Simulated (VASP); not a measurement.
Sb2O3:

```xyz
20
Lattice="0.0000 5.5759 5.5759 5.5759 0.0000 5.5759 5.5759 5.5759 0.0000" Properties=species:S:1:pos:R:3 pbc="T T T"
Sb    9.8724    9.8724    9.8724
Sb    4.0674    7.0845    7.0845
Sb    6.8554    6.8554    9.8724
Sb    7.0845    4.0674    7.0845
Sb    9.8724    6.8554    6.8554
Sb    4.0674    4.0674    4.0674
Sb    6.8554    9.8724    6.8554
Sb    7.0845    7.0845    4.0674
O     2.0770    5.5759    5.5759
O     2.7880    4.8650    2.7880
O     9.0749    5.5759    5.5759
O     2.7880    0.7109    2.7880
O     5.5759    2.0770    5.5759
O     2.7880    2.7880    4.8650
O     5.5759    9.0749    5.5759
O     2.7880    2.7880    0.7109
O     0.7109    2.7880    2.7880
O     5.5759    5.5759    2.0770
O     4.8650    2.7880    2.7880
O     5.5759    5.5759    9.0749
```

Measurements of this composition are mostly on another form, of space group No. 56.

* Program: VASP 6.6.1
* Task: relaxation of cell and atoms
* Functional: PBEsol
* Potentials or basis: VASP PAW PBE potentials, release 64 (Sb, O)
* Cutoff: 600 eV
* k mesh: 4 × 4 × 4
* Occupations: gaussian, width 0.03 eV
* Spin: no spin polarisation

At the start: pressure 2.5 GPa; volume 17.34 Å³/atom.

How do energy, volume and symmetry change on relaxing?

Over 12 steps the energy falls by 9.1 meV/atom and the volume is 16.53 Å³/atom (-4.6 %); space group Fd-3m (No. 227, to 0.05 Å).

Step by step:
```
step  energy change (eV)  largest force (eV/Å)  pressure (GPa)  volume (Å³)
   1              0.0000                0.6429            2.49       346.73
   2              0.1614                1.1016           -5.14       360.41
   3             -0.0793                0.2117           -0.49       351.56
   4             -0.1042                0.1262           -0.49       350.20
   5             -0.1178                0.2821           -0.41       346.14
   6             -0.1235                0.1994           -0.46       347.54
   7             -0.1464                0.1703           -0.32       343.61
   8             -0.1805                0.0976            0.22       332.00
   9             -0.1805                0.0880            0.36       330.35
  10             -0.1604                0.3546           -1.45       332.22
  11             -0.1817                0.0183            0.00       330.70
  12             -0.1819                0.0038            0.04       330.70
```

Final structure:
```xyz
20
Lattice="0.0000 5.4887 5.4887 5.4887 0.0000 5.4887 5.4887 5.4887 0.0000" Properties=species:S:1:pos:R:3 pbc="T T T"
Sb    9.6795    9.6795    9.6795
Sb    4.0421    6.9352    6.9352
Sb    6.7865    6.7865    9.6795
Sb    6.9352    4.0421    6.9352
Sb    9.6795    6.7865    6.7865
Sb    4.0421    4.0421    4.0421
Sb    6.7865    9.6795    6.7865
Sb    6.9352    6.9352    4.0421
O     2.1083    5.4887    5.4887
O     2.7443    4.8526    2.7443
O     8.8690    5.4887    5.4887
O     2.7443    0.6361    2.7443
O     5.4887    2.1083    5.4887
O     2.7443    2.7443    4.8526
O     5.4887    8.8690    5.4887
O     2.7443    2.7443    0.6361
O     0.6361    2.7443    2.7443
O     5.4887    5.4887    2.1083
O     4.8526    2.7443    2.7443
O     5.4887    5.4887    8.8690
```

Caveat: the PAW data sets were made with another functional, which shifts forces and pressure a little.

Timing: the PBEsol cell relaxation behind this (20 atoms in its input) needed 14 min on 4 MPI ranks of Intel Xeon Platinum 8488C (Sapphire Rapids). The command was `mpirun -np 4 vasp_std > vasp.out`. The host was shared, so the time is rough.
